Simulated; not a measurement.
Runs of the program on MnSe. It takes space group Fm-3m (No. 225, cubic). Conventional cell: a = 5.469 Å, b = 5.469 Å, c = 5.469 Å, α = 90.00°, β = 90.00°, γ = 90.00°. Around Se (site symmetry m-3m) lie 6 Mn at 2.73 Å. Around Mn (site symmetry m-3m) lie 6 Se at 2.73 Å. The cell is a database's computed one.

| task | level | cell | k mesh | cutoff (eV) | smearing | gap on the mesh (eV) | pressure (GPa) | moment (μB) | relaxed volume (Å³/atom) |
| --- | --- | --- | --- | --- | --- | --- | --- | --- | --- |
| relaxation of cell and atoms | PBE | relaxed | 8 × 8 × 8 | - | fermi-dirac 0.05 eV | - | 0.0 | 4.67 | 19.61 |
| elastic constants | LDA | as given | 6 × 6 × 6 | 251 | fermi-dirac 0.05 eV | none | (b) | 4.54 | - |
| relaxation of cell and atoms | LDA | relaxed | 8 × 8 × 8 | - | fermi-dirac 0.05 eV | - | 0.0 | 3.90 | 16.59 |
| single point | PBE | as given | 8 × 8 × 8 | 232 | gaussian 0.011 eV | none | (a) | 4.71 | - |
| band structure | PBEsol | as given | 8 × 8 × 8 | 232 | fermi-dirac 0.05 eV | - | -6.2 | 4.69 | - |

Alike in all rows: potentials or basis all-electron LAPW, scalar-relativistic; spin collinear, ferromagnetic start; basis error allowed 0.001 eV/atom.

Question: Fill in the values left out.

Answer: (a) -2.5; (b) -10.2.

Caveats: a cell with one magnetic atom can't hold antiferromagnetic order, which such compounds often take; semilocal functionals often make such compounds metallic where correlation or magnetic order opens a gap, which also shifts bond lengths (some runs); the k mesh is thin for a metal, which can move the energy by tens of meV per atom (some runs); a metal's response needs a denser mesh (some runs); the cell is more than 3 GPa from zero pressure, which shifts response properties (some runs); elastic constants of metals need much finer meshes, so these are rough (some runs); the volume moved by over 15 % (some runs).

A k mesh can miss the band edges, and the runs leave out spin-orbit coupling on Se.

A gap of «none» marks a metal or a gap under the smearing width.

Wall-clock times with 2 atoms in the input: PBE single point, 11 s; PBEsol band structure, 15 s; PBE cell relaxation, 34 s; LDA cell relaxation, 50 s; LDA elastic-constant run, 61 s. They ran on 2 threads of Arm Neoverse V2. Launch command: `dft run input.yaml --threads 2 --pin off --max-ram 6144MiB --backend cpu --events-out ev --progress --plain --runs-dir out`. The times give a sense of scale, and aren't a controlled comparison. The hosts were shared, so the times are rough. The program was a development build.
